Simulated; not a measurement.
# Where the states of CaSi₂ lie

Space group P-3m1 (No. 164). a = 3.884 Å, b = 3.884 Å, c = 4.918 Å, α = 90.00°, β = 90.00°, γ = 120.00°
| atom | site | symmetry | x | y | z |
| --- | --- | --- | --- | --- | --- |
| Ca | 1a | -3m. | 0.0000 | 0.0000 | 0.0000 |
| Si | 2d | 3m. | 0.6667 | 0.3333 | 0.5844 |

The runs use the primitive cell with vectors (3.884, 0.000, 0.000), (-1.942, 3.364, 0.000), (0.000, 0.000, 4.918) Å, to which the k mesh refers.

The cell is the one relaxed in the Materials Project (mp-8372), not relaxed further here; entries there can be hypothetical.

Computed with an electronic-structure code, DFT, r2SCAN, all-electron LAPW, scalar-relativistic.

Numerical set-up: a Γ-centred 11×11×8 k mesh, Fermi–Dirac smearing of 0.03 eV, basis error target 0.5 meV/atom, no spin polarisation.

States per eV and cell, averaged over 0.6 eV, from -5.8 to 0.6 eV, with energies (bin centres) from the Fermi level; empty bins are left out. 

```tsv
E (eV)	total
-5.6	0.54
-5.0	0.72
-4.4	1.38
-3.8	1.82
-3.2	1.96
-2.6	0.94
-2.0	1.07
-1.4	1.29
-0.8	0.62
-0.2	0.35
0.4	0.67
```

Timing: the run behind this (3 atoms in its input) needed 46 s of wall time on one thread (processor not recorded). The program was a development build.
